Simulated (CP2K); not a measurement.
## AlNi under changes of volume

One of the cells (12.452 Å³/atom); the others are scaled copies at fixed shape and fractional positions:

```
Ni Al
1.0
     2.69040    0.00000    0.00000
     1.24442    2.38530    0.00000
    -1.15996   -0.70317    3.88084
Ni Al
1 1
Direct
  0.50000 0.50000 0.50000
  0.00000 0.00000 0.00000
```

The cell comes from a database or a generator and needn't be the stable form of this composition.

| Quantity | Value |
| --- | --- |
| Program | CP2K 2026.2 |
| Functional | PBE |
| Potentials or basis | GTH_POTENTIALS Ni GTH-PBE-q18; POTENTIAL_UZH Al GTH-PBE-q3; TZVP-MOLOPT-SR-GTH, TZVP-MOLOPT-PBE-GTH basis |
| Density cutoff | 8163 eV |
| k mesh | 11 × 11 × 7 |
| Occupations | fermi-dirac, width 0.05 eV |
| Spin | collinear spin, ferromagnetic start |
| Starting moments | [1.0, 0.0] μB |

| volume (Å³/atom) | energy over the lowest point (meV/atom) | pressure (GPa) |
| --- | --- | --- |
| 11.705 | ? | ? |
| 11.954 | 17.10 | 8.7 |
| 12.203 | 6.20 | 5.2 |
| 12.452 | 0.75 | 2.0 |
| 12.702 | 0.00 | -0.9 |
| 12.951 | 2.69 | -3.4 |
| 13.200 | 9.87 | -5.7 |

Question: What does the run at 11.705 Å³/atom give?

Answer: Energy over the lowest point 33.63 meV/atom; pressure 12.7 GPa.

Worked out: A Birch-Murnaghan fit of order 3 (a polynomial in V^(-2/3)) to the other rows has its minimum at 12.63 Å³/atom with B0 = V·E''(V) = 139 GPa and B' = 4.7 at fixed shape and positions, which overstates the stiffness. It gives 33.57 meV/atom at 11.705 Å³/atom, against the run's 33.63, and -dE/dV = 12.6 GPa, against 12.7.

Energies are extrapolated to zero smearing.

Caveats: the basis of atomic orbitals isn't converged, which shifts pressures, moduli and gaps.

Cost: 7 timed runs behind this (PBE single point; inputs of 2 atoms) took 2.8 to 3.4 min of wall time each (median 3 min), on one thread of Arm Neoverse V2. Launch command: `OMP_NUM_THREADS=1 cp2k.psmp -i alni_eos.inp -o alni_eos.out`. The hosts were shared, so the times are rough.
